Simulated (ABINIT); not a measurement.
SiC (Moissanite 3C):

```xyz
2
Lattice="0.0000 2.1790 2.1790 2.1790 0.0000 2.1790 2.1790 2.1790 0.0000" Properties=species:S:1:pos:R:3 pbc="T T T"
Si    0.0000    0.0000    0.0000
C     3.2685    3.2685    3.2685
```

Base run:

- Program: ABINIT 10.8.3 (patched build)
- Functional: OLYP
- Potentials or basis: JTH PAW PBE v2.0
- Cutoff: 544 eV
- k mesh: 10 × 10 × 10
- Occupations: fermi-dirac, width 0.05 eV
- Spin: no spin polarisation

Its results: band gap on the k mesh 1.43 eV, indirect (least direct gap 4.64 eV); pressure 0.5 GPa.

Problem. The run is repeated on the same cell with these changes: functional from OLYP to rPW86PBE; potentials or basis from JTH PAW PBE v2.0 to PseudoDojo NC SR PBE v0.4.1 standard; cutoff from 544 eV to 1116 eV. What comes out?

Solution. Band gap on the k mesh 1.65 eV, indirect (least direct gap 4.80 eV); pressure 8.8 GPa.

Caveats: the PAW data sets were made with another functional, which shifts forces and pressure a little (some runs); the potentials were made for another functional, which shifts forces and pressure (some runs).

Wall times with 2 atoms in the input: OLYP band structure, 33 s; rPW86PBE band structure, 69 s. They ran on one thread of Arm Neoverse V1. Launch command: `abinit run.abi > log 2>&1`. The times give a sense of scale, and aren't a controlled comparison. The hosts were shared with other jobs.
